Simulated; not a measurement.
TiIN: the lowest state among those tried

System: TiIN, a measured crystal structure (space group Pmmn); the cell holds 6 atoms. Sizeable forces remain on the atoms, so the positions aren't those of the computed minimum. Source: COD entry 1537488, which need not be the ambient phase.

```xyz
6
Lattice="3.5150 0.0000 0.0000 0.0000 3.9410 0.0000 0.0000 0.0000 8.9550" Properties=species:S:1:pos:R:3 pbc="T T T"
N     1.7575    1.9705    8.6863
N     0.0000    0.0000    0.2686
Ti    0.0000    1.9705    0.7164
Ti    1.7575    0.0000    8.2386
I     1.7575    1.9705    2.8208
I     0.0000    0.0000    6.1342
```

Numbers behind element symbols give the atom's place in this list.

Level of theory: DFT, PBE, PAW, plane waves, scalar-relativistic.

```yaml
plane_wave_cutoff: 420 eV
k_point_mesh: 6×5×3 (Γ-centred)
occupations: Fermi–Dirac smearing, 0.03 eV
```

Gaps of semilocal functionals run low against measured ones.

“Lowest” means lowest among the runs made in this cell.

Task: Which state comes out lowest among 5 converged runs with various starts and settings? Give the order, the site moments and the gap.

Result: Non-magnetic (no spin polarisation), a gap of 0.08 eV on the k-mesh.

Task: Which atoms feel the largest force in the lowest state, and how large is it?

Result: I5, I6: 0.80 eV/Å.

Run time: the run behind this (6 atoms in its input) took 2.4 s of wall time on 2 threads (processor not recorded). The program was a development build.
